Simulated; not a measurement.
HfOs: how the free axis answers a strain

HfOs, Pm-3m, a = 3.244 Å. The structure is a COD entry; whether it is the stable form wasn't checked. The program: r2SCAN, PAW, 500 eV, Γ-centred 16×16×16 mesh on 2 atoms, Gaussian smearing 0.10 eV; no spin polarisation. Series: biaxial strain in the a-b plane, c and atoms relaxed; x is the strain in per cent. y is the change of c in per cent of 3.244 Å.

```
x (%) y (%)
 -4.5   3.56
 -3.0   2.02
 -1.5   0.95
  0.0   0.00
  1.5  -0.82
  3.0  -1.57
  4.5      ?
```

Q: Fit y = c1 x + c2 x² to the other rows, say what c1 measures, and predict the missing y.

A: Least squares on the rows shown. y = −0.6137 x + 0.03523 x². With no stress along c, c1 = −2C12/C11 = -0.614. With a term in x³ added, the coefficient of x becomes -0.5571, 9 % less, which shows how far this figure hangs on the form. At x = 4.5 the fit asked for gives -2.05 %. The run gave -2.26 %, so the fit is 0.21 % too high, 3.6 % of the span of the series, against an rms of 0.08 % on the fitted rows. The row lies outside the fitted range. With a term in x³ added, a fit to the same known rows predicts -2.47 %, which misses by about as much or more on the other side: the known rows don't fix the higher terms.

Spin–orbit coupling is left out, which can shift energies with elements as heavy as these.

Cost: 7 runs of about 23 core-minutes in all, on Arm Neoverse V1 (shared hosts).